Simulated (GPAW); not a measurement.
Crystal: BAs.

```
As B
1.0
     0.00000    2.38850    2.38850
     2.38850    0.00000    2.38850
     2.38850    2.38850    0.00000
As B
1 1
Direct
  0.75000 0.75000 0.75000
  0.00000 0.00000 0.00000
```

* Program: GPAW 26.7.0
* Task: relaxation of cell and atoms
* Functional: PBEsol
* Dispersion: D4
* Potentials or basis: PAW data sets generated in the run's folder for this functional
* Cutoff: 800 eV
* Basis: pw
* k mesh: 10 × 10 × 10
* Occupations: fermi-dirac, width 0.05 eV
* Spin: no spin polarisation

At the start: pressure -2.8 GPa; volume 13.63 Å³/atom.

How do energy, volume and symmetry change on relaxing?

Over 3 steps the energy falls by 2.1 meV/atom and the volume is 13.36 Å³/atom (-2.0 %); space group F-43m (No. 216, to 0.05 Å).

The path:
```csv
step,energy change (eV),largest force (eV/Å),pressure (GPa),volume (Å³)
1,0.0000,0.0000,-2.77,27.25
2,-0.0020,0.0000,-2.08,27.12
3,-0.0043,0.0000,0.05,26.71
```

Final structure:
```yaml
crystal:
  lattice:
    - [0.00000, 2.37261, 2.37261]
    - [2.37261, 0.00000, 2.37261]
    - [2.37261, 2.37261, 0.00000]
  atoms:
    - { symbol: As, position: [0.75000, 0.75000, 0.75000] }
    - { symbol: B, position: [0.00000, 0.00000, 0.00000] }
```

Caveat: the real-space grid changes only in steps as the cell moves.

Run time: the PBEsol+D4 cell relaxation behind this (2 atoms in its input) took 90 s on one thread of Arm Neoverse V1. The host was shared, so the time is rough.
